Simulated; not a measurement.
**TiMo under strain**

These are results of DFT PBE, scalar-relativistic, plane waves, PAW, not measurements. (420 eV cutoff, 14×10×10 k-mesh, Gaussian smearing of 0.10 eV, no spin polarisation)

Reference structure (relaxed):

```xyz
4
Lattice="3.1841 0.0000 0.0000 0.0000 4.6631 0.0000 0.0000 0.0000 4.2990" Properties=species:S:1:pos:R:3 pbc="T T T"
Ti    1.5920    0.0000    2.1495
Ti    0.0000    2.3315    2.1495
Mo    0.0000    0.0000    0.0000
Mo    1.5920    2.3315    0.0000
```

Deformation: biaxial strain in the a-b plane, with the length and tilt of c and the atoms relaxed, all within the symmetry that the strain leaves. Energies are extrapolated to zero smearing. On this cell's mesh the reference holds a stress of up to 0.18 GPa.

```csv
strain (%),ΔE (meV/atom),a (Å),b (Å),c (Å)
-4.5,44.9,3.041,4.453,4.564
-3.0,20.3,3.089,4.523,4.470
-1.5,5.3,3.136,4.593,4.378
+0.0,0.0,3.184,4.663,4.299
+1.5,5.0,3.232,4.733,4.230
+3.0,19.1,3.280,4.803,4.161
+4.5,40.3,3.327,4.873,4.089
```

Task: What stiffness (1/V) d²E/dε² at zero strain does a cubic fit over all points give?

Result: A cubic fit gives (1/V) d²E/dε² = 420 GPa at zero strain (twice the biaxial modulus).

Task: How does the free axis c answer a small strain?

Result: Between the innermost points its strain is -1.15 times the applied one.

Wall-clock times with 4 atoms in the input, where recorded: PBE single point, 19 s; PBE cell relaxation (6 runs), 58 to 88 s each. They ran on one thread (processor not recorded). This isn't a like-for-like benchmark. The program was a development build.
